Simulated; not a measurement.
**What a change of settings does to a run on YTe**

Structure from Materials Project entry mp-1708 (possibly hypothetical), not relaxed further. The listed cell was then made from it by scaling, straining or moving an atom.

First run: DFT, PBEsol, all-electron LAPW, scalar-relativistic.

Command: `dft run input.yaml --threads 1 --pin off --max-ram 2048MiB --backend cpu --events-out ev --progress --plain --runs-dir out` The run took about 14 s on 1 thread of a shared machine.

```yaml
crystal:
  lattice:
    - [0.0, 3.1037032368, 3.0341324474]
    - [3.1037032368, 0.0, 3.0341324474]
    - [3.1037032368, 3.1037032368, 0.0]
  atoms:
    - { symbol: "Y", position: [0.0, 0.0, 0.0] }
    - { symbol: Te, position: [0.5, 0.5, 0.5] }
kpoints:
  mp_grid: { grid: [9, 9, 9] }
scf:
  occupations: { method: fermi_dirac, width: 0.08 }
hamiltonian:
  xc: pbesol
  pseudopotentials: { kind: all_electron, lapw: { basis_error: 0.001 } }
output:
  forces: true
  stress: true
  eigenvalues: true
```

Result: converged; pressure -2.38 GPa; 8 SCF iterations.

Spin polarisation is left out, and whether a magnetic state lies lower isn't shown here.

No spin–orbit coupling, which matters for the heavy atoms here.

The input is then changed:

```diff
@@ -8,9 +8,9 @@
     - { symbol: Te, position: [0.5, 0.5, 0.5] }
 kpoints:
-  mp_grid: { grid: [9, 9, 9] }
+  mp_grid: { grid: [14, 14, 14] }
 scf:
   occupations: { method: fermi_dirac, width: 0.08 }
 hamiltonian:
-  xc: pbesol
+  xc: rpbe
   pseudopotentials: { kind: all_electron, lapw: { basis_error: 0.001 } }
 output:
```

Q: What does the second run give?

A: It converged; pressure 2.06 GPa; 9 SCF iterations.
